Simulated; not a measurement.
# Ge2Mo (I4/mmm): notebook

Runs on Ge2Mo. Level: PBEsol+U. Tasks: projected density of states.

Program: an electronic-structure code. These are calculated values, not measurements. Logs are shortened: lines on timing, memory, paths and dates and some standing lists are left out, and cuts for length are marked.

**1. Starting point**

The structure is tetragonal, space group I4/mmm (No. 139). Conventional cell: a = 3.320 Å, b = 3.320 Å, c = 8.186 Å, α = 90.00°, β = 90.00°, γ = 90.00°. Mo (site symmetry 4/mmm) has 10 Ge at 2.70 to 2.77 Å as nearest neighbours. Around Ge (site symmetry 4mm) lie 5 Ge at 2.65 to 2.76 Å and 5 Mo at 2.70 to 2.77 Å.

The cell comes from a database or a generator and needn't be the stable form of this composition.

**2. Projected density of states, PBEsol+U**

File input.yaml:

```yaml
crystal:
  lattice:
    - [-1.6600964644, 1.6600964644, 4.0931896642]
    - [1.6600964644, -1.6600964644, 4.0931896642]
    - [1.6600964644, 1.6600964644, -4.0931896642]
  atoms:
    - { symbol: Mo, position: [0.0, 0.0, 0.0] }
    - { symbol: Ge, position: [0.33832571, 0.33832571, 0.0] }
    - { symbol: Ge, position: [0.66167429, 0.66167429, 0.0] }
hamiltonian:
  xc: pbesol
  pseudopotentials: { kind: paw }
  hubbard: { sites: [{ species: Mo, l: d, u_eff: 5.0 }] }
kpoints:
  mp_grid: { grid: [11, 11, 11] }
scf:
  occupations: { method: fermi_dirac, width: 0.05 }
  n_extra_bands: 7
output:
  forces: true
  stress: true
  eigenvalues: true
  dos: { projected: true, de: 0.05, nscf_kmesh: { grid: [17, 17, 17] } }
```

Potentials or basis: built-in PAW.

Started as:

```bash
> dft run input.yaml --threads 2 --pin off --max-ram 5632MiB --backend cpu --events-out ev --progress --plain --runs-dir out
```

What it wrote:

```text
Warning: RAYON_NUM_THREADS=2 ignored (pool sized by the plan → 2); use --threads N
basis.fft_grid_basis auto: the FFT boxes are laid along the combinations [[1, 0, 1], [0, 1, 1], [0, 0, 1]] of the cell's own vectors, 3.320, 3.320 and 4.719 Å long. The dense box has 24×24×32 points. Along the cell's own vectors, as sized, it would have 32×32×32, 1.78 times as many. Of the 16 symmetry operations that the crystal satisfies within crystal.symmetry.tolerance (time reversal apart; of a slab, those that keep its plane) the dense box along the cell's own vectors carries 16, and the one as laid loses 12 of those. basis.fft_grid_basis: typed keeps the cell's own vectors: state it where this run's energies or levels are differenced outside the engine with another run's, or held beside a run that keeps those vectors.
Mo: projections on atomic orbitals take those of the free atom [Ar 3d10] 4s2 4p6 4d5 5s1, of charge +0.00 (hamiltonian.pseudopotentials.projection_atoms); the dataset's partial waves leave at most 6.0e-6 of an orbital's norm unspanned inside its sphere
Ge: projections on atomic orbitals take those of the free atom [Ar] 3d10 4s2 4p2, of charge +0.00 (hamiltonian.pseudopotentials.projection_atoms); the dataset's partial waves leave at most 1.2e-6 of an orbital's norm unspanned inside its sphere
scf.n_extra_bands = 7 over 21 filled bands (N_el = 42.0): the run solves 28 bands
Engine: dft, x86_64-unknown-linux-gnu
Pseudopotentials: kind: paw
Pseudopotential: Mo, paw, valence charge 14, recommended cutoff 420 eV (normal), Mo.paw
Pseudopotential: Ge, paw, valence charge 14, recommended cutoff 420 eV (normal), Ge.paw
Functional definition: PBEsol
  exchange = pbesol_x
  correlation = pbesol_c
Crystal: 3 atoms, lattice volume = 45.122 Å³
Basis set: ecut = 420 eV, 897 PW (Γ), FFT grids on a1+a3, a2+a3, a3, exchange–correlation on 48×48×64 points (8 copies of the dense FFT grid, shifted against one another)
Bands: 28, of which v1, the nominal top of the filled ones, is band 21 counted from 1 (20 counted from 0)
Symmetry: 16 space group operations
Space group: I4/mmm (ITA 139), of the structure as read, at distance tolerance 3.6e-5 Å
k-points: 126 of 1331
Non-local potential: Mo, projectors of the file, l = 0: 3, l = 1: 2, l = 2: 2, l = 3: 1
Non-local potential: Ge, projectors of the file, l = 0: 2, l = 1: 2, l = 2: 3, l = 3: 1
PAW form: soft (Blöchl's): semilocal exchange-correlation on the pseudo side does not see the compensation charge
PAW frozen core: Mo, regenerated for the run's functional, and the local potential with it (the file was generated under x = pbe(κ = 0.804, μ = 0.2195149727645171), c = pbe(β = 0.06672455060314922))
PAW frozen core: Ge, regenerated for the run's functional, and the local potential with it (the file was generated under x = pbe(κ = 0.804, μ = 0.2195149727645171), c = pbe(β = 0.06672455060314922))
PAW one-centre angular grid: Mo, 590 points (default); XC on 64 Gauss nodes
PAW one-centre angular grid: Ge, 590 points (default); XC on 64 Gauss nodes
Initial density: superposition of atomic densities (chi_scale 0.1, normalization cell, long waves kept (reshape's long-wave potential 0.00 eV rms))
Initial wavefunctions: pseudopotential atomic-orbital guess
Functional: x = pbesol(κ = 0.804, μ = 0.12345679012345678), c = pbesol(β = 0.046)
SCF iter   1: F=—  HF=-13400.136011 eV  |F-HF|=—  |Δ(HF+E_count)|=         —  Δρ=8.84e-2  dr2=5.59e0  ethr=3.10e-3  ⟨swp⟩=5.6  Hψ=14298  notcnv=0  defer=32
preconditioner: auto → Kerker (q_TF=auto, 2.696 Å⁻¹)  [metal: Δε(μ)=0.067 eV  Ē_g=23.601 eV  σ=0.050 eV  W_gap=0.32  n_scr=14 (ndim 8)  ℏωp=35.0 eV  f_vac=0.000  D(μ)=1.14/eV (n_scr^D=10)]
SCF iter   2: F=—  HF=-13399.018181 eV  |F-HF|=—  |Δ(HF+E_count)|=    1.12e0  Δρ=3.22e-2  dr2=3.83e-1  ethr=3.10e-3  ⟨swp⟩=2.0  Hψ=7745  notcnv=0  defer=190
SCF iter   3: F=—  HF=-13399.132006 eV  |F-HF|=—  |Δ(HF+E_count)|=   1.14e-1  Δρ=1.80e-2  dr2=1.41e-1  ethr=9.12e-4  ⟨swp⟩=2.0  Hψ=4602  notcnv=0  defer=190
SCF iter   4: F=—  HF=-13399.180314 eV  |F-HF|=—  |Δ(HF+E_count)|=   4.83e-2  Δρ=7.12e-3  dr2=1.86e-2  ethr=3.36e-4  ⟨swp⟩=3.0  Hψ=7210  notcnv=0  defer=192
SCF iter   5: F=—  HF=-13399.183438 eV  |F-HF|=—  |Δ(HF+E_count)|=   3.12e-3  Δρ=3.36e-3  dr2=4.93e-3  ethr=4.44e-5  ⟨swp⟩=2.0  Hψ=6393  notcnv=0  defer=193
SCF iter   6: F=—  HF=-13399.183433 eV  |F-HF|=—  |Δ(HF+E_count)|=   4.71e-6  Δρ=8.86e-4  dr2=2.13e-4  ethr=1.17e-5  ⟨swp⟩=2.0  Hψ=5392  notcnv=0  defer=193
SCF iter   7: F=—  HF=-13399.183574 eV  |F-HF|=—  |Δ(HF+E_count)|=   1.41e-4  Δρ=2.95e-4  dr2=3.33e-5  ethr=5.06e-7  ⟨swp⟩=2.7  Hψ=5430  notcnv=0  defer=193
SCF iter   8: F=—  HF=-13399.183589 eV  |F-HF|=—  |Δ(HF+E_count)|=   1.45e-5  Δρ=5.59e-5  dr2=1.58e-6  ethr=7.92e-8  ⟨swp⟩=2.0  Hψ=5720  notcnv=0  defer=193
SCF iter   9: F=-13399.183589 eV  HF=-13399.183589 eV  |F-HF|=5.86e-9  |Δ(HF+E_count)|=   2.92e-7  Δρ=1.17e-5  dr2=4.28e-8  ethr=2.38e-10  ⟨swp⟩=7.9  Hψ=17197  notcnv=0
SCF 1 converged in 9 iterations: F = -13399.183589 eV  dr2 = 4.28e-8
NSCF: frozen V_eff on 405 k-points
SCF converged after 9 iterations
Free energy (F): -13399.183589 eV
Harris-Foulkes:  -13399.183589 eV  (|F-HF|=5.86e-9)
Internal energy: -13399.182438 eV  (E = F + TS)
E sigma→0 (E₀):  -13399.183013 eV
Entropy (-TS):   -0.001151 eV (-0.384 meV/atom)
Fermi energy:    16.794184 eV
--- Per-component energies (eV) ---
  E_band       = -180.124119
  E_kinetic    = 669.594311
  E_local      = -4663.093134  (includes V_loc(G=0)·N_el)
  E_nonlocal   = 987.138549
  E_hartree    = 1982.037113
  E_xc         = -335.101515
  E_vxc        = -361.673653  (∫ρ·V_xc dr)
  E_hubbard    = 5.875634  (on-site DFT+U / exact-exchange correction)
  E_vhub       = -2.331462  (the Hubbard potential's part of the band-sum identity)
  E_paw        = -7103.654575  (= ΣΔE_a)
  E_vpaw       = -773.838232  (= ΣTr[D̂ρ^β])
  E_aug_tail   = 0.000660  (compensation charges beyond the density's cutoff)
  E_ewald      = -4944.024653
  E_core_change = 2.045172  (= ΣΔE_core)
  E_smearing   = -0.001151  (= −TS)
  E_closure    = -0.000000  (closes the sum)
  Σ components = -13399.183589   (vs F -13399.183589, Δ=0.00e0)
--- Forces (eV/Å), atoms counted from 1 ---
  atom   1  Mo     0.00000000     0.00000000     0.00000000
  atom   2  Ge     0.00000000     0.00000000     0.25322692
  atom   3  Ge     0.00000000     0.00000000    -0.25322692
  max |Σ_I F_I| component: 1.11e-16 eV/Å
--- Stress (GPa, compression-positive) ---
       -2.533350       0.000000       0.000000
        0.000000      -2.533350       0.000000
        0.000000       0.000000      -3.176612
  P = ⅓ Tr σ = -2.7478 GPa (-27.478 kbar)
--- Band table (eV; the first three rows and the last of 126) ---
  k-point 0: bands = ["-43.5218", "-17.7125", "-17.6335", "-17.6335", "-7.8730", "-7.8708", "-7.8455", "-7.8184", "-7.8184", "-7.7837", "-7.7811", "-7.7775", "-7.7775", "-7.7388", "3.3249", "11.1156", "12.2129", "14.2000", "14.2000", "14.7785", "16.8257", "19.6447", "20.5066", "20.5066", "20.8136", "21.5933", "21.5933", "21.9359"]
  k-point 1: bands = ["-43.5200", "-17.7096", "-17.6472", "-17.6455", "-7.8749", "-7.8650", "-7.8477", "-7.8230", "-7.8180", "-7.7893", "-7.7821", "-7.7761", "-7.7703", "-7.7356", "3.5628", "11.3186", "11.6845", "13.7601", "14.8056", "14.9845", "16.1161", "18.6058", "20.0625", "20.5889", "20.8420", "21.0506", "22.7952", "23.5147"]
  k-point 2: bands = ["-43.5155", "-17.7021", "-17.6824", "-17.6775", "-7.8885", "-7.8519", "-7.8475", "-7.8316", "-7.8145", "-7.7930", "-7.7908", "-7.7674", "-7.7624", "-7.7252", "4.2446", "11.0119", "11.7154", "12.7954", "14.7928", "14.9179", "15.8473", "17.8449", "19.9888", "20.4147", "20.6567", "21.0237", "24.2203", "24.9991"]
  k-point 125: bands = ["-43.5203", "-17.7226", "-17.6476", "-17.6322", "-7.9226", "-7.8789", "-7.8672", "-7.8657", "-7.8598", "-7.7758", "-7.7457", "-7.7401", "-7.7340", "-7.7119", "5.1380", "6.6393", "14.1496", "15.2477", "15.7161", "15.8813", "15.9198", "16.7858", "17.5166", "20.4221", "21.4263", "24.1050", "25.1587", "25.2025"]
Occupation matrices written to <dir>
```

Wall time 33 s (2 threads of Intel Xeon at 2.50GHz (Skylake/Cascade Lake), shared host); peak memory 0.71 GiB.

Results:

```
Free energy                          : -13399.1836 eV
Pressure                             : -2.7 GPa
Largest force                        : 0.253 eV/Å
Band gap on the k mesh               : none (metal or under the smearing width)
Density of states at the Fermi level : 0.09 states/eV per cell
```

Forces on the atoms (eV/Å):
```
Mo   0.000  0.000  0.000
Ge   0.000  0.000  0.253
Ge   0.000  0.000 -0.253
```

States per cell in windows of 0.5 eV (zero at the Fermi level; states under -8 eV left out):
```
from (eV)  total  Ge 4p  Mo 4d  Ge 4s  Mo 5s  Mo 4p
     -8.0   0.30   0.08   0.07   0.15   0.00   0.00
     -7.5   0.24   0.06   0.06   0.12   0.00   0.00
     -7.0   0.17   0.04   0.04   0.09   0.00   0.00
     -6.5   0.11   0.04   0.03   0.04   0.00   0.00
     -6.0   0.38   0.25   0.09   0.02   0.02   0.00
     -5.5   0.64   0.44   0.14   0.03   0.02   0.01
     -5.0   0.65   0.41   0.16   0.05   0.02   0.01
     -4.5   0.37   0.20   0.11   0.05   0.01   0.00
     -4.0   0.57   0.27   0.19   0.07   0.03   0.00
     -3.5   0.70   0.31   0.28   0.06   0.03   0.00
     -3.0   0.91   0.37   0.44   0.06   0.02   0.00
     -2.5   1.80   0.67   1.00   0.08   0.01   0.01
     -2.0   2.03   0.66   1.25   0.07   0.01   0.01
     -1.5   1.13   0.35   0.71   0.04   0.00   0.01
     -1.0   0.70   0.10   0.58   0.01   0.00   0.00
     -0.5   0.12   0.01   0.10   0.00   0.00   0.00
      0.0   0.08   0.03   0.04   0.01   0.00   0.00
      0.5   0.46   0.12   0.24   0.09   0.00   0.00
      1.0   0.83   0.18   0.46   0.18   0.00   0.00
      1.5   0.92   0.21   0.52   0.16   0.00   0.00
      2.0   1.31   0.31   0.86   0.11   0.01   0.00
      2.5   0.77   0.23   0.41   0.10   0.01   0.00
      3.0   0.83   0.31   0.33   0.13   0.02   0.00
      3.5   0.78   0.37   0.22   0.09   0.05   0.00
      4.0   1.19   0.56   0.30   0.11   0.14   0.00
      4.5   0.77   0.39   0.17   0.06   0.07   0.00
      5.0   0.72   0.39   0.13   0.04   0.06   0.00
      5.5   0.78   0.42   0.12   0.04   0.05   0.00
      6.0   0.75   0.42   0.09   0.02   0.06   0.00
      6.5   0.73   0.39   0.07   0.02   0.06   0.00
      7.0   0.73   0.38   0.06   0.02   0.06   0.00
      7.5   0.80   0.47   0.06   0.02   0.06   0.00
```

Eigenvalues of the final occupation matrices:
| site | spin | trace | eigenvalues |
| --- | --- | --- | --- |
| site 1 | 1 | 2.82 | 0.43 0.44 0.64 0.65 0.65 |

Caveat: U without spin polarisation on a metal has little footing; the PAW data sets come from PBE, with cores solved anew for the run's functional, which leaves a small shift of forces and pressure; the U is typed as a test and isn't derived for this compound.

**3. Projected density of states, PBEsol+U**

Changes to input.yaml since step 2:

```diff
@@ -12,3 +12,3 @@
   pseudopotentials: { kind: paw }
-  hubbard: { sites: [{ species: Mo, l: d, u_eff: 5.0 }] }
+  hubbard: { sites: [{ species: Mo, l: d, u_eff: 6.0 }] }
 kpoints:
```

Potentials or basis: built-in PAW.

Started as:

```bash
> dft run input.yaml --threads 2 --pin off --max-ram 5632MiB --backend cpu --events-out ev --progress --plain --runs-dir out
```

Run time: 33 s. Hardware: 2 threads of Intel Xeon at 2.50GHz (Skylake/Cascade Lake), shared host; peak memory 0.71 GiB.

It converged, with:

* Free energy: -13398.0175 eV
* Pressure: -2.3 GPa
* Largest force: 0.335 eV/Å
* Band gap on the k mesh: none (metal or under the smearing width)
* Density of states at the Fermi level: 0.02 states/eV per cell

Forces on the atoms (eV/Å):
```
Mo   0.000  0.000  0.000
Ge   0.000  0.000  0.335
Ge   0.000  0.000 -0.335
```

Stress tensor (GPa, compression positive):
```
-1.96  0.00  0.00
 0.00 -1.96  0.00
 0.00  0.00 -3.07
```

Levels at points of the mesh, in eV from the Fermi level:
```
           k point  band 17  band 18  band 19  band 20  band 21  band 22  band 23  band 24  band 25  band 26
(0.00, 0.00, 0.00)    -4.50    -2.63    -2.63    -1.74    -0.05     2.93     3.80     3.80     4.27     4.83
```

States per cell in windows of 0.5 eV (zero at the Fermi level; states under -8 eV left out):
```csv
from (eV),total,Ge 4p,Mo 4d,Ge 4s,Mo 5s,Mo 4p
-8.0,0.29,0.08,0.07,0.14,0.00,0.00
-7.5,0.23,0.06,0.05,0.11,0.00,0.00
-7.0,0.16,0.04,0.04,0.08,0.00,0.00
-6.5,0.11,0.04,0.02,0.04,0.00,0.00
-6.0,0.46,0.30,0.11,0.02,0.02,0.00
-5.5,0.62,0.42,0.14,0.03,0.02,0.01
-5.0,0.63,0.40,0.16,0.05,0.01,0.01
-4.5,0.37,0.20,0.11,0.05,0.01,0.00
-4.0,0.62,0.29,0.21,0.07,0.03,0.00
-3.5,0.73,0.32,0.31,0.06,0.03,0.00
-3.0,1.00,0.40,0.51,0.06,0.02,0.00
-2.5,1.77,0.67,0.97,0.08,0.01,0.01
-2.0,1.93,0.62,1.18,0.07,0.01,0.01
-1.5,1.27,0.36,0.84,0.04,0.00,0.01
-1.0,0.54,0.06,0.46,0.01,0.00,0.00
-0.5,0.06,0.01,0.05,0.00,0.00,0.00
0.0,0.04,0.02,0.02,0.00,0.00,0.00
0.5,0.51,0.13,0.27,0.11,0.00,0.00
1.0,0.84,0.19,0.45,0.19,0.00,0.00
1.5,0.84,0.21,0.45,0.15,0.00,0.00
2.0,1.08,0.28,0.66,0.11,0.01,0.00
2.5,1.15,0.29,0.71,0.12,0.01,0.00
3.0,0.82,0.32,0.32,0.13,0.02,0.00
3.5,0.73,0.36,0.20,0.08,0.05,0.00
4.0,1.17,0.54,0.31,0.11,0.14,0.00
4.5,0.80,0.41,0.18,0.07,0.08,0.00
5.0,0.73,0.40,0.13,0.04,0.06,0.00
5.5,0.77,0.42,0.12,0.04,0.05,0.00
6.0,0.74,0.42,0.09,0.02,0.06,0.00
6.5,0.73,0.38,0.07,0.02,0.06,0.00
7.0,0.73,0.39,0.06,0.02,0.05,0.00
7.5,0.79,0.46,0.06,0.02,0.07,0.00
```

Eigenvalues of the final occupation matrices:
| site | spin | trace | eigenvalues |
| --- | --- | --- | --- |
| site 1 | 1 | 2.82 | 0.41 0.42 0.66 0.66 0.66 |

Caveat: U without spin polarisation on a metal has little footing; the PAW data sets come from PBE, with cores solved anew for the run's functional, which leaves a small shift of forces and pressure; the U is typed as a test and isn't derived for this compound.

**4. Projected density of states, PBEsol+U**

Changes to input.yaml since step 3:

```diff
@@ -12,3 +12,3 @@
   pseudopotentials: { kind: paw }
-  hubbard: { sites: [{ species: Mo, l: d, u_eff: 6.0 }] }
+  hubbard: { sites: [{ species: Mo, l: d, u_eff: 8.0 }] }
 kpoints:
```

Started as:

```bash
> dft run input.yaml --threads 2 --pin off --max-ram 5632MiB --backend cpu --events-out ev --progress --plain --runs-dir out
```

Run time: 34 s. Hardware: 2 threads of Intel Xeon at 2.50GHz (Skylake/Cascade Lake), shared host; peak memory 0.71 GiB.

The run converged. Its results:

```
Free energy                          : -13395.7632 eV
Pressure                             : 0.2 GPa
Largest force                        : 0.548 eV/Å
Band gap on the k mesh               : none (metal or under the smearing width)
Density of states at the Fermi level : 0.00 states/eV per cell
```

Forces in eV/Å, atoms in the order of the input:
```
Mo   0.000  0.000  0.000
Ge   0.000  0.000  0.548
Ge   0.000  0.000 -0.548
```

Stress tensor (GPa, compression positive):
```
 0.72  0.00  0.00
 0.00  0.72  0.00
 0.00  0.00 -0.89
```

Levels at points of the mesh, in eV from the Fermi level:
| k point | band 18 | band 19 | band 20 | band 21 | band 22 | band 23 | band 24 | band 25 |
| --- | --- | --- | --- | --- | --- | --- | --- | --- |
| (0.00, 0.00, 0.00) | -2.82 | -2.82 | -1.10 | -0.32 | 3.07 | 3.97 | 3.97 | 4.82 |

States per cell in windows of 0.5 eV (zero at the Fermi level; states under -8 eV left out):
| from (eV) | total | Ge 4p | Mo 4d | Ge 4s | Mo 5s | Mo 4p |
| --- | --- | --- | --- | --- | --- | --- |
| -8.0 | 0.32 | 0.08 | 0.08 | 0.15 | 0.00 | 0.00 |
| -7.5 | 0.25 | 0.06 | 0.06 | 0.12 | 0.00 | 0.00 |
| -7.0 | 0.19 | 0.04 | 0.05 | 0.09 | 0.00 | 0.00 |
| -6.5 | 0.10 | 0.02 | 0.03 | 0.05 | 0.00 | 0.00 |
| -6.0 | 0.31 | 0.18 | 0.08 | 0.03 | 0.01 | 0.00 |
| -5.5 | 0.61 | 0.41 | 0.15 | 0.03 | 0.02 | 0.00 |
| -5.0 | 0.57 | 0.37 | 0.14 | 0.04 | 0.02 | 0.01 |
| -4.5 | 0.53 | 0.31 | 0.15 | 0.05 | 0.01 | 0.00 |
| -4.0 | 0.54 | 0.25 | 0.20 | 0.06 | 0.02 | 0.00 |
| -3.5 | 0.81 | 0.34 | 0.36 | 0.05 | 0.04 | 0.00 |
| -3.0 | 1.00 | 0.39 | 0.51 | 0.06 | 0.02 | 0.00 |
| -2.5 | 1.46 | 0.55 | 0.79 | 0.08 | 0.01 | 0.01 |
| -2.0 | 1.37 | 0.51 | 0.72 | 0.09 | 0.01 | 0.01 |
| -1.5 | 1.92 | 0.51 | 1.30 | 0.07 | 0.00 | 0.01 |
| -1.0 | 0.79 | 0.21 | 0.53 | 0.03 | 0.00 | 0.00 |
| -0.5 | 0.14 | 0.02 | 0.10 | 0.01 | 0.00 | 0.00 |
| 0.0 | 0.01 | 0.01 | 0.00 | 0.00 | 0.00 | 0.00 |
| 0.5 | 0.16 | 0.04 | 0.07 | 0.04 | 0.00 | 0.00 |
| 1.0 | 0.63 | 0.17 | 0.30 | 0.14 | 0.00 | 0.00 |
| 1.5 | 0.89 | 0.26 | 0.43 | 0.19 | 0.00 | 0.00 |
| 2.0 | 0.64 | 0.19 | 0.33 | 0.10 | 0.00 | 0.00 |
| 2.5 | 0.99 | 0.28 | 0.55 | 0.11 | 0.01 | 0.00 |
| 3.0 | 1.53 | 0.40 | 0.89 | 0.17 | 0.02 | 0.00 |
| 3.5 | 0.79 | 0.34 | 0.31 | 0.09 | 0.02 | 0.00 |
| 4.0 | 0.82 | 0.39 | 0.23 | 0.07 | 0.09 | 0.00 |
| 4.5 | 0.96 | 0.43 | 0.27 | 0.08 | 0.11 | 0.00 |
| 5.0 | 0.89 | 0.44 | 0.22 | 0.06 | 0.08 | 0.00 |
| 5.5 | 0.78 | 0.43 | 0.14 | 0.04 | 0.05 | 0.00 |
| 6.0 | 0.77 | 0.43 | 0.11 | 0.03 | 0.05 | 0.00 |
| 6.5 | 0.70 | 0.38 | 0.08 | 0.02 | 0.06 | 0.00 |
| 7.0 | 0.74 | 0.38 | 0.07 | 0.02 | 0.06 | 0.00 |
| 7.5 | 0.80 | 0.47 | 0.06 | 0.02 | 0.05 | 0.00 |

Eigenvalues of the final occupation matrices:
| site | spin | trace | eigenvalues |
| --- | --- | --- | --- |
| site 1 | 1 | 2.82 | 0.33 0.39 0.70 0.70 0.70 |

Caveat: U without spin polarisation on a metal has little footing; the PAW data sets come from PBE, with cores solved anew for the run's functional, which leaves a small shift of forces and pressure; the U is typed as a test and isn't derived for this compound.

**5. The runs side by side**

| U | gap on the mesh (eV) | pressure (GPa) | largest force (eV/Å) |
| --- | --- | --- | --- |
| Mo d U = 5 eV | none | -2.7 | 0.25 |
| Mo d U = 6 eV | none | -2.3 | 0.33 |
| Mo d U = 8 eV | none | 0.2 | 0.55 |

Alike in all rows: task projected density of states; level PBEsol+U; potentials or basis built-in PAW; no spin polarisation; cell as given; k mesh 11 × 11 × 11; cutoff (eV) 420; smearing fermi-dirac 0.05 eV.

Every run on the cell as given and a fine mesh finds a metal.

Caveats: U without spin polarisation on a metal has little footing; the PAW data sets come from PBE, with cores solved anew for the run's functional, which leaves a small shift of forces and pressure; the U is typed as a test and isn't derived for this compound.

Total energies depend on the potentials used, so only differences within one code and one set of settings carry meaning.
